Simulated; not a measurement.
## Ge2Mo: equation of state with LDA

Crystal: Ge2Mo.

```
Mo Ge
1.0
    -1.66010    1.66010    4.09319
     1.66010   -1.66010    4.09319
     1.66010    1.66010   -4.09319
Mo Ge
1 2
Cartesian
  0.0000 0.0000 0.0000
  0.0000 0.0000 2.7697
  0.0000 0.0000 5.4167
```

The cell comes from a database or a generator and needn't be the stable form of this composition.

```yaml
Program: an electronic-structure code
Task: equation of state
Functional: LDA
Potentials_or_basis: built-in PAW
Cutoff: 420 eV
Density_cutoff: 1680 eV
k_mesh: 11 × 11 × 11
Occupations: fermi-dirac, width 0.05 eV
Spin: no spin polarisation
```

| Item | Value |
| --- | --- |
| Equilibrium volume | 14.55 Å³/atom |
| Bulk modulus at fixed shape and positions | 191 GPa |
| Pressure derivative of the bulk modulus | 4.7 |

Energy against volume, from the lowest point:
```csv
volume (Å³/atom),energy (meV/atom)
14.138,6.83
14.439,0.00
14.740,0.94
15.041,8.77
15.341,22.73
15.642,42.14
15.943,66.36
```

All runs of the series together: 45 s on 2 threads of Intel(R) Xeon(R) Processor @ 2.70GHz (shared host).

Caveat: the cell was scaled at fixed shape and fractional positions, which overstates the stiffness of a crystal with free parameters, most of all of layers and chains.
